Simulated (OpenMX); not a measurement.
YN:

```xyz
2
Lattice="0.0000 2.6480 2.6480 2.6480 0.0000 2.6480 2.6480 2.6480 0.0000" Properties=species:S:1:pos:R:3 pbc="T T T"
Y    -0.0097   -0.0061    0.0304
N     1.3345    1.3129    1.3445
```

The cell comes from a database or a generator and needn't be the stable form of this composition.

The cell isn't the ideal one: atoms moved at random, drawn with an rms of 0.05 Å.

Base run:

- Program: OpenMX 3.8.5
- Functional: PBE
- Potentials or basis: OpenMX 2013 PBE set, Y8.0-s3p2d2, N6.0-s2p2d1, grid cutoff 500 Ry
- k mesh: 9 × 9 × 9
- Occupations: fermi-dirac, width 0.05 eV
- Spin: no spin polarisation

Its results: band gap on the k mesh 2.18 eV, indirect (least direct gap 2.19 eV); pressure -0.2 GPa; largest force 0.160 eV/Å.

The run is repeated on the same cell with these changes: potentials or basis from OpenMX 2013 PBE set, Y8.0-s3p2d2, N6.0-s2p2d1, grid cutoff 500 Ry to OpenMX 2013 PBE set, Y8.0-s3p3d2f1, N6.0-s3p2d2, grid cutoff 400 Ry. What comes out?

Band gap on the k mesh 2.26 eV, indirect (least direct gap 2.27 eV); pressure -1.3 GPa; largest force 0.151 eV/Å.

Caveats: an odd mesh through Γ misses points on the zone boundary, where band edges often lie; the basis of atomic orbitals isn't converged, which shifts pressures, moduli and gaps.

Timing: of two timed runs behind this (PBE single point; inputs of 2 atoms), the shorter took 1.8 min of wall time and the longer 2.9 min, on one thread of Arm Neoverse V1. Launch command: `openmx YN.dat -nt 1 > YN.std`. The hosts were shared with other jobs.
